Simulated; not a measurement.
A relaxed cell of InS is given with its symmetry left out. It was relaxed at this level from a cell as deposited in COD.

The calculation used DFT PBE, scalar-relativistic, plane waves, PAW. Cutoff 420 eV, Γ-centred mesh, Gaussian smearing, no spin polarisation.

```cif
data_structure
_symmetry_space_group_name_H-M 'P 1'
_symmetry_Int_Tables_number 1
_cell_length_a 4.8826
_cell_length_b 10.6843
_cell_length_c 4.0000
_cell_angle_alpha 90.000
_cell_angle_beta 90.000
_cell_angle_gamma 90.000
_cell_volume 208.67
loop_
_atom_site_label
_atom_site_type_symbol
_atom_site_fract_x
_atom_site_fract_y
_atom_site_fract_z
_atom_site_occupancy
In1 In 0.12097 0.12062 0.00000 1
In2 In 0.87903 0.87938 0.00000 1
In3 In 0.62097 0.37938 0.50000 1
In4 In 0.37903 0.62062 0.50000 1
S1 S 0.94499 0.34468 0.00000 1
S2 S 0.05501 0.65532 0.00000 1
S3 S 0.44499 0.15532 0.50000 1
S4 S 0.55501 0.84468 0.50000 1
```

The zero of energy is the elements' standard structures at the same level; no fitted shifts are applied.

(1) Find its symmetry and describe it.

(2) What is its formation energy per atom?

(3) Is it a metal?

## Answers

(1) Pnnm (No. 58). Conventional cell: a = 4.883 Å, b = 10.684 Å, c = 4.000 Å. In has 3 S at 2.54–2.58 Å and 1 In at 2.84 Å; S is surrounded by 3 In at 2.54–2.58 Å.

(2) −0.515 eV/atom. A negative formation energy is needed for stability but isn't enough: competing phases decide.

(3) No, the gap on the 6×4×8 mesh is 1.50 eV.

The last run used a 6×4×8 mesh (in the run's order of axes) for its 8-atom cell and Gaussian smearing of 0.02 eV. Kohn–Sham gaps at this level usually fall short of measured ones. The reference form of S is held partly by dispersion forces, which this level lacks. A structure relaxed within its symmetry needn't be a true minimum.

Wall times with 8 atoms in the input, where recorded: PBE single point, 10 s; PBE cell relaxation (2 runs), 79 s to 4.2 min each. They ran on one thread of Arm Neoverse V1. Launch command: `dft run input.yaml --threads 1 --pin off --max-ram 2560MiB --backend cpu --events-out ev --progress --plain --runs-dir out`. Each time covers all that its run computed. The hosts were shared with other jobs. The program was a development build.
